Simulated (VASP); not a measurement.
# MgTe, self-consistent run: which settings are enough?

MgTe, P6_3mc (no. 186), 4 atoms in the cell. PBE; PAW potentials Te, Mg (PBE set). VASP 6.6.1.

Wanted: energy within 0.2 meV/atom; levels at the zone centre within 0.003 eV.

What the run is for: comparing ways to start.

Levels at the zone centre: counted from the valence top at that point.

POSCAR:
```
MgTe
1.0
    4.5200000000      0.0000000000      0.0000000000
   -2.2600000000      3.9144348251      0.0000000000
    0.0000000000      0.0000000000      7.3300000000
Te Mg
2 2
Direct
    0.6666666667      0.3333333333      0.8850000000
    0.3333333333      0.6666666667      0.3850000000
    0.6666666667      0.3333333333      0.5000000000
    0.3333333333      0.6666666667      0.0000000000
```

## How the run starts

| How the run starts | Energy less reference (meV/atom) | Levels at the zone centre, largest deviation (eV) | Time (s) |
|---|---|---|---|
| from scratch: 13 SCF iterations | 0.00 | 0.0000 | 22 |
| orbitals of a nearby geometry (ISTART 1): 14 + 10 SCF iterations (time of both runs) | 0.00 | 0.0001 | 44 |
| orbitals and density of a nearby geometry: 14 + 11 SCF iterations (time of both runs) | 0.00 | 0.0001 | 46 |
| density of a nearby geometry (ICHARG 1): 14 + 14 SCF iterations (time of both runs) | 0.00 | 0.0000 | 48 |
| orbitals in the old basis (ISTART 2), symmetry off: 14 + 10 SCF iterations (time of both runs) | 0.02 | 0.0001 | 118 |

## Question

For each series: keep the first row unless others stay within half of the tolerance and take at least 30 % less time, and then take the fastest.

## Answer

- How the run starts: from scratch: 13 SCF iterations

The chosen settings are those of the reference run.

Values of the reference run: Levels at the zone centre: -0.1519, 0, 2.553 eV from the valence top at Gamma.

## The input

INCAR:
```
ALGO     = Normal         # electronic algorithm
EDIFF    = 1E-6           # SCF threshold, eV
EFERMI   = MIDGAP       
ENCUT    = 400            # plane-wave cutoff, eV
GGA      = PE             # functional
GGA_COMPAT= False        
ISIF     = 2              # what is computed and relaxed
ISMEAR   = 0              # smearing method
LASPH    = True           # aspherical terms in the spheres
LCHARG   = False          # write CHGCAR
LREAL    = False          # projectors in reciprocal space
LWAVE    = False          # write WAVECAR
NELM     = 120            # most SCF steps
PREC     = Accurate       # precision mode
SIGMA    = 0.03           # smearing width, eV
```

KPOINTS:
```
k-points
0
Gamma
  6 6 4
```

Commands:
```
cat potpaw_PBE.64/Te/POTCAR potpaw_PBE.64/Mg/POTCAR > POTCAR
mpirun -np 1 vasp_std > vasp.out
```

The chosen input took VASP 6.6.1 22 s on 1 core (Intel Xeon Platinum 8259CL @ 2.50GHz (Skylake/Cascade Lake)), a shared host.

## An input that fails: restart asked without its files

VASP's message: ERROR: charge density could not be read from file CHGCAR for ICHARG>10.

Changes against the starting input:
```
- NELM = 120
+ NELM = 60
+ ICHARG = 11
```
